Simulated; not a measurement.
A (001) slab of WN (P-6m2 (No. 187)), 8 planes, outer planes N (top) and W (bottom), with 8 atoms (W4N4) in a surface cell of A = 7.003 Å², as cut from the bulk:

```
CELL_PARAMETERS angstrom
2.84360 0.00000 0.00000
-1.42180 2.46263 0.00000
0.00000 0.00000 25.05597
ATOMIC_POSITIONS crystal
W 0.33333 0.66667 0.29933
N 0.00000 0.00000 0.35666
W 0.33333 0.66667 0.41400
N 0.00000 0.00000 0.47133
W 0.33333 0.66667 0.52867
N 0.00000 0.00000 0.58600
W 0.33333 0.66667 0.64334
N 0.00000 0.00000 0.70067
```

Method: DFT PBEsol, scalar-relativistic, plane waves, PAW. Cutoff 420 eV; k points 12×12×1 on the computed 8-atom cell (Γ-centred); Gaussian smearing, width 0.10 eV; no spin polarisation. The cell repeats along c with a dipole correction in the vacuum.

Against the same 8 atoms in the bulk, the slab as cut lies 2.493 eV higher and the relaxed slab 1.575 eV higher.

Problem. Work out the surface energy before and after relaxation.

Solution. The slab has two faces, so γ = (E_slab − N·E_bulk)/(2A), the mean of both. As cut: 2.493/(2 × 7.003) = 0.1780 eV/Å², and 1 eV/Å² = 16.02 J/m², so γ = 2.85 J/m². Relaxed: 1.575/(2 × 7.003) = 0.1125 eV/Å² = 1.80 J/m². Relaxation recovers 37 % of the cost of cutting.

Problem. What is the ideal work of this cut, per area?

Solution. Griffith's ideal work is 2γ: 5.70 J/m² if the new faces stay rigid, 3.60 J/m² if they relax. One thickness was run, 8 planes, so γ can still shift with it.

Spin polarisation was left out, and a magnetic state may lie lower.

Wall times, where recorded: PBEsol single point (2 runs, 2 to 8 atoms), 3.9 to 17 s each; PBEsol cell relaxation (2 atoms), 77 s; PBEsol relaxation (8 atoms), 95 s. They ran on one thread (processor not recorded). The times give a sense of scale, and aren't a controlled comparison. The program was a development build.
